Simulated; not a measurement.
Wanted: the native input for a run.

- Task: single point
- Functional: HSE06 form with a typed share of exact exchange
- Potentials or basis: built-in PAW
- Cutoff: 420 eV (not typed: the program's choice for these potentials)
- k mesh: 4 × 4 × 3
- Occupations: fermi-dirac, width 0.05 eV
- Spin: no spin polarisation
- Screening (1/Å): 0.2
- Share of exact exchange: 0.3

Crystal: PbO (Litharge).

```xyz
4
Lattice="3.9900 0.0000 0.0000 0.0000 3.9900 0.0000 0.0000 0.0000 5.0100" Properties=species:S:1:pos:R:3 pbc="T T T"
Pb    1.9950    0.0000    3.8076
Pb    0.0000    1.9950    1.2024
O     1.9950    1.9950    0.0000
O     0.0000    0.0000    0.0000
```

The input as run:

input.yaml

```yaml
crystal:
  lattice:
    - [3.99, 0.0, 0.0]
    - [0.0, 3.99, 0.0]
    - [0.0, 0.0, 5.01]
  atoms:
    - { symbol: Pb, position: [0.5, 0.0, 0.76] }
    - { symbol: Pb, position: [0.0, 0.5, 0.24] }
    - { symbol: O, position: [0.5, 0.5, 0.0] }
    - { symbol: O, position: [0.0, 0.0, 0.0] }
hamiltonian:
  xc: { exchange: pbe, correlation: pbe, exx: { coeff: 0.3, omega: 0.2 } }
  pseudopotentials: { kind: paw }
kpoints:
  mp_grid: { grid: [4, 4, 3] }
scf:
  occupations: { method: fermi_dirac, width: 0.05 }
output:
  forces: true
  stress: true
  eigenvalues: true
  write_density: true
  write_potential: true
  elf: true
  volumetric_format: npy
```

Potentials or basis: built-in PAW.

Run with:

```console
$ dft run input.yaml --threads 2 --pin off --max-ram 5632MiB --backend cpu --events-out ev --progress --plain --runs-dir out
```

It gave:

The pressure is -1.6 GPa, the largest force is 0.770 eV/Å and the band gap on the k mesh is 1.97 eV, indirect (least direct gap 3.47 eV).

Caveat: odd divisions of the mesh miss points on the zone boundary, where band edges often lie, so the gap on the mesh can be too wide; spin-orbit coupling is left out, which as a rule narrows the gap of such compounds by several tenths of an eV; the PAW data sets come from PBE, with cores solved anew for the run's functional, which leaves a small shift of forces and pressure; the thresholds are loose for stress.

Run time: 21 s on 2 threads of Intel(R) Xeon(R) 6975P-C (Granite Rapids), on a shared host, peak memory 1.1 GiB.
